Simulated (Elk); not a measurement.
An inverse problem

Cell vectors (Å):

```
-2.4959  2.6509  1.4369
 2.4959 -2.6509  1.4369
 2.4959  2.6509 -1.4369
```

```csv
atom,a,b,c
X,0.1859,0.9359,0.2500
X,0.8141,0.0641,0.7500
```

All numbers below come from LDA, all-electron APW+lo in Elk 11.2.3 with local patches, scalar-relativistic. k mesh 20×20×20, line width of 0.190 eV, RKmax 7.5.

Independent-particle optical response of a crystal from Kohn-Sham bands on the k mesh, Lorentzian lines, Drude term, no local fields or excitons; Cartesian axes as in the cell vectors.

- Line width: 0.1905 eV
- Further gaussian width: 0.3 eV

```csv
photon energy (eV),dielectric imag xx
0.8,104.8
1.6,43.5
2.4,18.9
3.2,10.96
4,5.72
4.8,4.46
5.6,4.11
6.4,2.57
7.2,1.68
8,1.18
8.8,0.89
9.6,0.69
10.4,0.54
11.2,0.46
12,0.39
12.8,0.32
13.6,0.26
14.4,0.21
15.2,0.17
16,0.15
16.8,0.13
17.6,0.11
18.4,0.1
19.2,0.08
20,0.08
20.8,0.07
21.6,0.06
22.4,0.06
23.2,0.06
24,0.06
24.8,0.12
```

Problem. All X atoms are one element. Which one was computed?

Solution. Ge; the crystal is Ge (Imma, a database entry that needn't be its stable phase).

Limits of these numbers: this read-out of Elk was held against a second program or published values on a few crystals only; spectra summed at the mesh points alone.

Cost: the Elk run behind this (2 atoms in its input) needed 39 s of wall time on one thread of Arm Neoverse V2. The command was `OMP_NUM_THREADS=1 elk`. The host was shared, so the time is rough.
